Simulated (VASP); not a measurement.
A run of VASP 6.6.1 is set up as follows.

INCAR

```
SYSTEM = GaAs
PREC     = Accurate       ! precision mode
ENCUT    = 500            ! plane-wave cutoff, eV
EDIFF    = 1E-7           ! SCF threshold, eV
ISMEAR   = 0              ! smearing method
SIGMA    = 0.02           ! smearing width, eV
LREAL    = .FALSE.        ! projectors in reciprocal space
LASPH    = .TRUE.         ! aspherical terms in the spheres
NELM     = 60             ! most SCF steps
ALGO     = Normal         ! electronic algorithm
ISIF     = 2              ! what is computed and relaxed
LWAVE    = .FALSE.        ! write WAVECAR
LCHARG   = .FALSE.        ! write CHGCAR
GGA      = PE             ! functional
NBANDS   = 16             ! bands
```

KPOINTS

```
regular mesh
0
G
  6 3 6
  0 0 0
```

File POSCAR:

```
GaAs
1.0
    2.6750630000      0.0000000000      0.0000000000
    0.0000000000      5.2694780000      0.0000000000
    0.0000000000      0.0000000000      2.8221000000
As Ga
1 1
Direct
    0.0000000000      0.0000000000      0.0006130000
    0.0000000000      0.5000000000      0.6493870000
```

Potentials or basis: VASP PAW PBE potentials, release 64 (As_GW, Ga_d_GW).

Run with:

```bash
$ cat potpaw_PBE.64/As_GW/POTCAR potpaw_PBE.64/Ga_d_GW/POTCAR > POTCAR
$ mpirun -np 1 vasp_std > vasp.out
```

(1) Predict the largest force.

(2) Predict the pressure.

(3) Predict the band gap on the k mesh.

## Answers

(1) 0.075 eV/Å.

(2) -0.2 GPa.

(3) none (metal or under the smearing width).

Caveat: the k mesh is coarse (spacing up to 0.40 Å⁻¹), so the values aren't converged; the cutoff is under 1.25 times the usual one of these potentials, so pressure, stress and relaxed cells hold a basis-set (Pulay) error.

Timing: the PBE single point behind this (2 atoms in its input) needed 12 s of wall time on one MPI rank of Intel Xeon Platinum 8488C (Sapphire Rapids). The host was shared, so the time is rough.
